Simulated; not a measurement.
**Structure relaxation of Cs₃FeF₆**

All numbers below come from DFT PBE, scalar-relativistic, plane waves, PAW. Cutoff 420 eV, Γ-centred k mesh, Gaussian smearing, collinear spin, first started from parallel moments.

The start is a database structure of Cs₃FeF₆, space group Fm-3m (No. 225).

```
Cs Fe F
1.0
     0.00000    4.72943    4.72943
     4.72943    0.00000    4.72943
     4.72943    4.72943    0.00000
Cs Fe F
3 1 6
Direct
  0.25000 0.25000 0.25000
  0.75000 0.75000 0.75000
  0.50000 0.50000 0.50000
  0.00000 0.00000 0.00000
  0.79471 0.20529 0.20529
  0.20529 0.79471 0.79471
  0.20529 0.79471 0.20529
  0.79471 0.20529 0.79471
  0.20529 0.20529 0.79471
  0.79471 0.79471 0.20529
```

Steps on the 6×6×6 mesh (10 atoms). 6 of 9 steps are shown, and the free energy counts from the last. Trial steps that were taken back and renewals of the plane-wave basis can be among the rows.

```
step  ΔF (meV/atom) V (Å³/atom) P (GPa) largest force component (eV/Å)
   1            7.9        21.16     2.35                           0.313
   2            6.9        22.59    -0.08                           0.340
   3            3.1        22.17    -0.14                           0.055
   5            0.2        22.15     0.24                           0.004
   7            0.1        22.29     0.06                           0.001
   9            0.0        22.33     0.00                           0.000
```

A final relaxation ran on a 6×6×6 mesh. The relaxed crystal, Fm-3m (No. 225):

```cif
data_structure
_symmetry_space_group_name_H-M 'Fm-3m'
_symmetry_Int_Tables_number 225
_cell_length_a 9.6307
_cell_length_b 9.6307
_cell_length_c 9.6307
_cell_angle_alpha 90.000
_cell_angle_beta 90.000
_cell_angle_gamma 90.000
_cell_volume 893.26
loop_
_atom_site_label
_atom_site_type_symbol
_atom_site_symmetry_multiplicity
_atom_site_Wyckoff_symbol
_atom_site_fract_x
_atom_site_fract_y
_atom_site_fract_z
_atom_site_occupancy
Cs1 Cs 8 c 0.25000 0.75000 0.75000 1
Cs2 Cs 4 b 0.50000 0.00000 0.00000 1
Fe1 Fe 4 a 0.00000 0.00000 0.00000 1
F1 F 24 e 0.20484 0.00000 0.00000 1
```

```yaml
Volume_per_atom: 22.33 Å³
Density: 4.23 g/cm³
Energy_over_the_elements: -2.581 eV/atom
Gap_on_the_6×6×6_mesh: 1.60 eV
Net_moment_per_atom: 0.50 μB
Largest_site_moment: 3.93 μB
```

The zero of energy is the elements' standard structures at the same level (F₂ as a molecule); no fitted shifts are applied.

The final run used a 6×6×6 mesh on its 10-atom cell and 0.02 eV smearing.

A structure relaxed within its symmetry needn't be a true minimum.

Cost: 2 runs of about 5.3 core-minutes in all, on Arm Neoverse V1 (shared hosts).